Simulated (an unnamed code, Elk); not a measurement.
## BaSi2: Kohn–Sham core eigenvalues

```
Ba Si
1.0
     4.04700    0.00000    0.00000
    -2.02350    3.50480    0.00000
     0.00000    0.00000    5.33000
Ba Si
1 2
Direct
  0.00000 0.00000 0.00000
  0.33333 0.66667 0.43200
  0.66667 0.33333 0.56800
```

Atom numbers follow the list: Ba1, Si2, Si3.

The cell is COD entry 1527353, as deposited and not checked against the literature; nothing was relaxed.

The calculation used DFT, PBE, all-electron APW+lo, Dirac cores, scalar-relativistic bands in Elk 11.2.3 with local patches.

Numerical set-up: a Γ-centred 9×9×6 k mesh, Fermi–Dirac smearing of 0.0816 eV, R·Kmax = 8 on the mean sphere radius, lmax = 10, no spin polarisation; Elk's stock basis has no local orbital for empty d or f shells, so empty levels can lie too high; the unnamed code's LAPW agrees with Elk's plain run of this crystal in finding no gap (where the two part, Elk's levels and gaps are left out).

Levels are Kohn–Sham eigenvalues in eV below the Fermi level. Cores are solved by the Dirac equation on point nuclei, without Breit or QED terms; the bands are scalar-relativistic. These are initial-state values: measured binding energies are usually larger (except deep s levels of the heaviest atoms), while splittings and shifts carry over better.

Si2 (sphere radius 2.12 bohr, 11.99 e inside): 1s 1780.47, 2s 134.31, 2p1/2 90.78, 2p3/2 90.13

(1) List the core levels of Ba1.

(2) What are the spin–orbit splittings of the core shells of Si2?

## Answers

(1) 1s 37224.4, 2s 5876.5, 2p1/2 5534.9, 2p3/2 5153.2, 3s 1235.74, 3p1/2 1092.44, 3p3/2 1018.64, 3d3/2 767.37, 3d5/2 751.64, 4s 237.58, 4p1/2 185.49, 4p3/2 170.11.

(2) 2p 0.65 eV.

Wall time with 3 atoms in the input: unnamed code, 51 s, on one thread (processor not recorded). The unnamed code was a development build.
